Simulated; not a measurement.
**K3ReMoO8, one structure, two calculations**

Cell: a computed structure from the Materials Project (it need not be an observed phase).

Space group R3m:H (No. 160); a = 6.0241, c = 21.2311 Å, γ = 120.00°.

```csv
site,Wyckoff,site symmetry,x,y,z
K1,3a,3m,0.0000,0.0000,0.3023
K2,3a,3m,0.0000,0.0000,0.6945
K3,3a,3m,0.0000,0.0000,0.5077
Re,3a,3m,0.0000,0.0000,0.0970
Mo,3a,3m,0.0000,0.0000,0.9052
O6,3a,3m,0.0000,0.0000,0.8216
O7,3a,3m,0.0000,0.0000,0.1788
O8,9b,.m,0.1748,0.8252,0.6010
O10,9b,.m,0.8245,0.1755,0.4032
```

One atom of each set is listed; the run and its k-mesh use a cell of 13 atoms with edges of 7.89, 7.89, 7.89 Å.

First run. All values are calculated (DFT, PBE, plane waves and PAW, scalar-relativistic, 420 eV cutoff, Γ-centred 4×4×4 k-points, Fermi–Dirac smearing 0.02 eV), not measured.

```csv
site,V_zz (10²¹ V/m²),η
K1,-1.41,0.00
K2,-3.48,0.00
K3,-2.91,0.00
Re,0.73,0.00
Mo,-2.29,0.00
O6,0.79,0.00
O7,2.49,0.00
O8,0.96,0.83
O10,2.66,0.22
```

Second run. The same atoms and settings, except that the cutoff is 350 eV.

Question: What does the second run give?

Answer: 

```json
{"site": "K1", "V_zz": "-1.40", "η": "0.00", "change of V_zz": "+0.01"}
{"site": "K2", "V_zz": "-3.47", "η": "0.00", "change of V_zz": "+0.01"}
{"site": "K3", "V_zz": "-2.92", "η": "0.00", "change of V_zz": "-0.01"}
{"site": "Re", "V_zz": "0.73", "η": "0.00", "change of V_zz": "0.00"}
{"site": "Mo", "V_zz": "-2.29", "η": "0.00", "change of V_zz": "0.00"}
{"site": "O6", "V_zz": "0.77", "η": "0.00", "change of V_zz": "-0.02"}
{"site": "O7", "V_zz": "2.44", "η": "0.00", "change of V_zz": "-0.05"}
{"site": "O8", "V_zz": "0.94", "η": "0.82", "change of V_zz": "-0.02"}
{"site": "O10", "V_zz": "2.61", "η": "0.22", "change of V_zz": "-0.05"}
```

The largest change of V_zz is on O10, from 2.66 to 2.61. In per cent, |V_zz| changes by 0 on K, 0 on Re, 0 on Mo, -2 on O (all sites that start above 0.5).

Spin–orbit coupling is left out, which by the program's warning shifts gradients at and beside heavy atoms such as Re by some per cent, and by up to a factor of two.
For the first run: The largest force is 0.5 eV/Å, so the atoms aren't at the calculated equilibrium and relaxing them would move these values.
For the second run: The largest force is 0.4 eV/Å, so the atoms aren't at the calculated equilibrium and relaxing them would move these values.

Cost: of two timed runs behind this (inputs of 13 atoms), the shorter needed 20 s of wall time and the longer 27 s, on one thread of Arm Neoverse V2. Launch command: `dft run input.yaml --threads 1 --pin off --max-ram 2560MiB --backend cpu --events-out ev --progress --plain --runs-dir out`. The hosts were shared, and the program was a development build.
